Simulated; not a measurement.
Where the states of NaTaO3 lie

```cif
data_structure
_symmetry_space_group_name_H-M 'Pm-3m'
_symmetry_Int_Tables_number 221
_cell_length_a 3.9310
_cell_length_b 3.9310
_cell_length_c 3.9310
_cell_angle_alpha 90.000
_cell_angle_beta 90.000
_cell_angle_gamma 90.000
_cell_volume 60.74
loop_
_atom_site_label
_atom_site_type_symbol
_atom_site_symmetry_multiplicity
_atom_site_Wyckoff_symbol
_atom_site_fract_x
_atom_site_fract_y
_atom_site_fract_z
_atom_site_occupancy
Na1 Na 1 a 0.00000 0.00000 0.00000 1
Ta1 Ta 1 b 0.50000 0.50000 0.50000 1
O1 O 3 c 0.50000 0.50000 0.00000 1
```

The runs use the primitive cell with vectors (3.931, 0.000, 0.000), (0.000, 3.931, 0.000), (0.000, 0.000, 3.931) Å, to which the k mesh refers.

The geometry is COD entry 1542125, unchecked; take it as a test cell.

Spin–orbit coupling is left out, though it moves levels of the heavy atoms by tenths of an eV or more.

The calculation used an electronic-structure code, DFT, PBE, all-electron LAPW, scalar-relativistic.

The runs use a Γ-centred 5×5×5 k mesh, Fermi–Dirac smearing of 0.03 eV, basis error target 0.5 meV/atom, no spin polarisation.

States per eV and cell, averaged over 0.6 eV, from -5.2 to 6.6 eV, with energies (bin centres) from the valence-band top; empty bins are left out. The partial columns, the largest 3 alone, are projections on Löwdin-orthogonalised atomic shells (those that the program's projection atoms carry: the occupied ones and, for some elements, an empty d or f shell; other empty shells have no column), summed over atoms of an element. Weights on diffuse s and p shells depend on that basis and aren't pure angular character.

```csv
E (eV),total,O 2p,Ta 5d,Na 3s
-5.0,3.73,2.56,0.87,0.01
-4.4,2.44,1.66,0.66,0.04
-3.8,3.34,2.42,0.79,0.04
-3.2,4.24,3.27,0.80,0.01
-2.6,3.61,2.90,0.54,0.03
-2.0,2.29,2.00,0.17,0.04
-1.4,3.35,3.15,0.09,0.02
-0.8,5.19,4.99,0.09,0.01
-0.2,1.79,1.78,0.00,0.00
2.2,0.00,0.00,0.00,0.00
2.8,0.31,0.02,0.29,0.00
3.4,0.91,0.13,0.76,0.01
4.0,1.34,0.25,1.03,0.02
4.6,1.48,0.34,1.06,0.03
5.2,3.18,0.85,2.11,0.10
5.8,1.77,0.46,1.02,0.14
6.4,1.45,0.37,0.72,0.20
```

Q: Which of the resolved shells contributes most in the top eV of the valence band?

A: O 2p, with 98 % of all states there; Ta 5d follows with 1 %.

Q: Where is the centre of the filled Ta 5d states between -13 eV and the top of the filled states?

A: -3.74 eV from the valence-band top.

The run behind this (5 atoms in its input) took 48 s on 2 threads (processor not recorded). The program was a development build.
